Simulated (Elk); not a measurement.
TiRu: computed DOS

```xyz
2
Lattice="3.0696 0.0000 0.0000 0.0000 3.0696 0.0000 0.0000 0.0000 3.0696" Properties=species:S:1:pos:R:3 pbc="T T T"
Ti    0.0000    0.0000    0.0000
Ru    1.5348    1.5348    1.5348
```

The conventional cell has a = 3.070 Å, b = 3.070 Å, c = 3.070 Å, α = 90.00°, β = 90.00°, γ = 90.00°. Around Ti (atom 1) lie 8 Ru at 2.66 Å. Around Ru (atom 2) lie 8 Ti at 2.66 Å.

The cell is the one relaxed in the Materials Project (mp-592), not relaxed further here; entries there can be hypothetical.

Computed with DFT, PBE, all-electron APW+lo, Dirac cores, scalar-relativistic bands in Elk 11.2.3 with local patches.

Sampling and basis: a Γ-centred 9×9×9 k mesh, Fermi–Dirac smearing of 0.0816 eV, R·Kmax = 8 on the mean sphere radius, lmax = 10, no spin polarisation; no run of a second program bears this one out, and levels, gaps and moments can depend on Elk's basis and start.

Question: Which of the resolved shells contributes most within 0.3 eV of the Fermi level?

Answer: Ti d, with 38 % of all states there; Ru d follows with 25 %.

Question: Where is the centre of the filled Ru d states between -15 eV and the top of the filled states?

Answer: -2.71 eV from the Fermi level.

Question: Tabulate the density of states.

Answer: States per eV and cell, averaged over 0.4 eV, from -7.1 to 5.9 eV, with energies (bin centres) from the Fermi level; empty bins are left out. The partial columns, the largest 4 alone, are parts inside the muffin-tin spheres by angular momentum, or the part between the spheres (interstitial), summed over atoms of an element.
```
E (eV)  total  Ru d  Ti d  interstitial  Ru p
  -7.0   0.04  0.00  0.00          0.02  0.00
  -6.6   0.10  0.00  0.00          0.06  0.00
  -6.2   0.16  0.00  0.00          0.09  0.00
  -5.8   0.22  0.01  0.00          0.12  0.01
  -5.4   0.30  0.02  0.00          0.16  0.01
  -5.0   0.58  0.11  0.03          0.28  0.01
  -4.7   1.78  0.61  0.17          0.69  0.03
  -4.3   2.85  1.20  0.31          0.99  0.04
  -3.9   2.85  1.37  0.34          0.89  0.05
  -3.5   2.63  1.30  0.33          0.78  0.06
  -3.1   3.27  1.86  0.44          0.80  0.05
  -2.7   3.03  1.79  0.47          0.65  0.03
  -2.3   2.51  1.47  0.41          0.51  0.04
  -2.0   3.51  2.05  0.52          0.73  0.08
  -1.6   2.84  1.52  0.46          0.64  0.10
  -1.2   2.42  1.11  0.45          0.60  0.13
  -0.8   1.20  0.43  0.24          0.36  0.09
  -0.4   0.55  0.15  0.12          0.19  0.05
   0.0   0.50  0.13  0.17          0.14  0.03
   0.4   0.62  0.16  0.29          0.13  0.01
   0.7   2.65  0.90  1.28          0.37  0.04
   1.1   5.04  1.58  2.59          0.67  0.10
   1.5   4.15  1.11  2.32          0.55  0.08
   1.9   3.31  0.87  1.87          0.42  0.05
   2.3   2.12  0.44  1.37          0.22  0.02
   2.7   2.87  0.43  2.15          0.23  0.02
   3.1   2.38  0.44  1.70          0.18  0.02
   3.4   0.91  0.23  0.57          0.08  0.02
   3.8   0.72  0.14  0.41          0.10  0.03
   4.2   0.78  0.12  0.42          0.14  0.04
   4.6   0.71  0.12  0.34          0.14  0.05
   5.0   0.65  0.11  0.28          0.15  0.05
   5.4   0.61  0.10  0.24          0.15  0.05
   5.8   0.58  0.10  0.21          0.15  0.05
```

Cost: the Elk run behind this (2 atoms in its input) took 58 s (wall time) on one thread (processor not recorded). The command was `OMP_NUM_THREADS=1 elk`.
